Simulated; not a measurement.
**K₂Te: settings compared**

Run with:

```bash
dft run input.yaml --threads 1 --pin off --max-ram 2560MiB --backend cpu --events-out ev --progress --plain --runs-dir out
```

The input file (plane waves):

```yaml
crystal:
  lattice:
    - [0.0, 4.118756, 4.118756]
    - [4.118756, 0.0, 4.118756]
    - [4.118756, 4.118756, 0.0]
  atoms:
    - { symbol: K, position: [0.25, 0.25, 0.25] }
    - { symbol: K, position: [0.75, 0.75, 0.75] }
    - { symbol: Te, position: [0.0, 0.0, 0.0] }
  symmetry: { tolerance: 0.0003 }
kpoints:
  mp_grid: { grid: [4, 4, 4], shift: [0, 0, 0] }
magnetization:
  spin_polarized: false
scf:
  occupations: { method: methfessel_paxton, width: 0.0412 }
hamiltonian:
  pseudopotentials: { kind: paw }
  xc: r2scan
basis:
  ecutwfc: 500
output:
  forces: true
  stress: true
  eigenvalues: true
```

Origin of the cell: a database entry, scaled a little.

Output of this run (shortened):

```
Pseudopotentials: kind: paw
Pseudopotential: K, paw, valence charge 9, recommended cutoff 500 eV (meta_gga), K.paw
Pseudopotential: Te, paw, valence charge 16, recommended cutoff 500 eV (meta_gga), Te.paw
Functional definition: r2SCAN
  exchange = r2scan_x(k0 = k0, k1 = k1, a1 = a1)
  correlation = r2scan_c
Crystal: 3 atoms, lattice volume = 139.742 Å³
Basis set: ecut = 500 eV, 3527 PW (Γ), exchange–correlation on 180×180×180 points (64 copies of the dense FFT grid, shifted against one another)
Bands: 21, of which v1, the nominal top of the filled ones, is band 17 counted from 1 (16 counted from 0)
Symmetry: 48 space group operations
Space group: Fm-3m (ITA 225), of the structure as read, at distance tolerance 1.6e-3 Å
[… 7 lines left out …]
Initial density: superposition of atomic densities (neutral atoms: chi_scale 0, normalization atom), corrected by the library's trained network
Functional: x = r2scan, c = r2scan; τ floored in thin density (d = 2e-4 eV/Å³)
SCF iter   1: F=—  HF=-10083.439228 eV  Δρ=2.59e-3  dr2=7.85e-3  dr2_τ=1.45e-3
SCF iter   2: F=—  HF=-10083.457643 eV  S|Δr|=    0.00e0  Δρ=1.17e-3  dr2=9.24e-4  dr2_τ=8.27e-5
SCF iter   3: F=—  HF=-10083.458061 eV  S|Δr|=    0.00e0  Δρ=4.65e-4  dr2=1.58e-4  dr2_τ=9.79e-6
SCF iter   4: F=—  HF=-10083.458160 eV  S|Δr|=    0.00e0  Δρ=1.02e-4  dr2=5.83e-6  dr2_τ=1.41e-6
SCF iter   5: F=—  HF=-10083.458207 eV  S|Δr|=    0.00e0  Δρ=1.00e-5  dr2=1.27e-7  dr2_τ=4.09e-8
SCF iter   6: F=-10083.458207 eV  HF=-10083.458207 eV  S|Δr|=    0.00e0  Δρ=2.91e-6  dr2=4.08e-9  dr2_τ=1.15e-9
SCF 1 converged in 6 iterations: F = -10083.458207 eV  dr2 = 4.08e-9
SCF converged after 6 iterations
Stability not checked: this state was not tested for a lower state beside it, because cold or Methfessel-Paxton smearing, or corrected tetrahedra, fill the levels in a way that the test cannot read (fill_not_monotonic; […]
Free energy (F): -10083.458207 eV
Harris-Foulkes:  -10083.458207 eV  (|F-HF|=7.59e-9)
Internal energy: -10083.458207 eV  (E = F + TS)
E sigma→0 (E₀):  -10083.458207 eV
Fermi energy:    3.422774 eV
--- Per-component energies (eV) ---
  E_band       = -579.960935
  E_kinetic    = 688.314402
  E_local      = -3130.211256  (includes V_loc(G=0)·N_el)
  E_nonlocal   = -284.676608
  E_hartree    = 1522.580308
  E_xc         = -383.253876
  E_vxc        = -484.562554  (∫ρ·V_xc dr)
  E_paw        = -6263.026291  (= ΣΔE_a)
  E_vpaw       = -443.259478  (= ΣTr[D̂ρ^β])
  E_aug_tail   = -0.000040  (compensation charges beyond the density's cutoff)
  E_vtau       = 29.272345  (kinetic-family band-sum trace: ∫τ·v_τ [+ j·A + Jᵃ·Aᵃ] dr)
  E_ewald      = -2233.077330
  E_core_change = -0.107515  (= ΣΔE_core)
  E_smearing   = -0.000000  (= −TS)
  Σ components = -10083.458207   (vs F -10083.458207, Δ=0.00e0)
--- Forces (eV/Å), atoms counted from 1 ---
  atom   1  K     -0.000000    -0.000000     0.000000
  atom   2  K      0.000000     0.000000    -0.000000
  atom   3  Te    -0.000000    -0.000000    -0.000000
  max |Σ_I F_I| component: 9.25e-18 eV/Å
--- Stress (GPa, compression-positive) ---
       -0.273497      -0.000000       0.000000
       -0.000000      -0.273497      -0.000000
        0.000000      -0.000000      -0.273497
  P = ⅓ Tr σ = -0.2735 GPa (-2.735 kbar)
```

The same input was run again with these changes:

1. `accuracy` default → low; `scf.n_extra_bands` default → 4
2. `scf.algorithm` default → direct_min; `magnetization` { spin_polarized: false } → { spin_polarized: true } (starts: small); typed moments: K1 0.2, K2 0.2, Te3 0.2
3. `basis.ecutrho_ratio` default → 6; `hamiltonian.pseudopotentials` { kind: paw } → { kind: paw, source: jth }
4. `scf.mixing.algorithm` default → broyden; `scf.mixing.beta` default → 0.7; `basis.xc_grid` default → 4; `kpoints.mp_grid.grid` [4, 4, 4] → [6, 6, 6]

| run | end | SCF iterations | P (GPa) | max force component (eV/Å) | gap on mesh (eV) | moment (μB) | ΔE(σ→0) (meV/atom) |
| --- | --- | --- | --- | --- | --- | --- | --- |
| base | converged | 6 | -0.27 | 0.000 | 2.54 | – | 0 |
| 1 | converged | 6 | -0.27 | 0.000 | 2.54 | – | 0.00 |
| 2 | converged | 12 | -0.27 | 0.000 | 2.54 | 0.00 | 0.00 |
| 3 | converged | 9 | -0.24 | 0.000 | 2.54 | – | – |
| 4 | converged | 6 | -0.27 | 0.000 | 2.54 | – | -0.16 |

Energies are compared only where functional, datasets, charge and starting cell are the same.

Caveats of the base run: no spin-orbit coupling, though heavy elements are present.

Run 2: a starting moment was lost.
Run 3: the cutoff lies below the datasets' advice.

The base run took 2.7 s of wall time on 1 CPU thread(s) of a shared host, from the program's own first density.
